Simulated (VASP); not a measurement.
ScPt:

```
CELL_PARAMETERS angstrom
3.27000 0.00000 0.00000
0.00000 3.27000 0.00000
0.00000 0.00000 3.27000
ATOMIC_POSITIONS crystal
Sc 0.50000 0.50000 0.50000
Pt 0.00000 0.00000 0.00000
```

Base run:

```yaml
Program: VASP 6.6.1
Functional: r2SCAN
Potentials_or_basis: VASP PAW PBE potentials, release 64 (Sc_sv, Pt)
Cutoff: 520 eV
k_mesh: 12 × 12 × 12, shifted
Occupations: gaussian, width 0.1 eV
Spin: no spin polarisation
```

Its results: band gap on the k mesh none (metal or under the smearing width); pressure 2.6 GPa.

**Question.** The run is repeated on the same cell with these changes: k mesh from 12 × 12 × 12, shifted to 4 × 4 × 4. What comes out?

**Answer.** Band gap on the k mesh none (metal or under the smearing width); pressure 3.4 GPa.

Caveats: some runs use coarse meshes; the PAW data sets were made with another functional, which shifts forces and pressure a little.

Run times: of two timed runs behind this (r2SCAN single point; inputs of 2 atoms), the shorter took 15 s of wall time and the longer 47 s, on one MPI rank of Intel Xeon Platinum 8488C (Sapphire Rapids). The hosts were shared, so the times are rough.
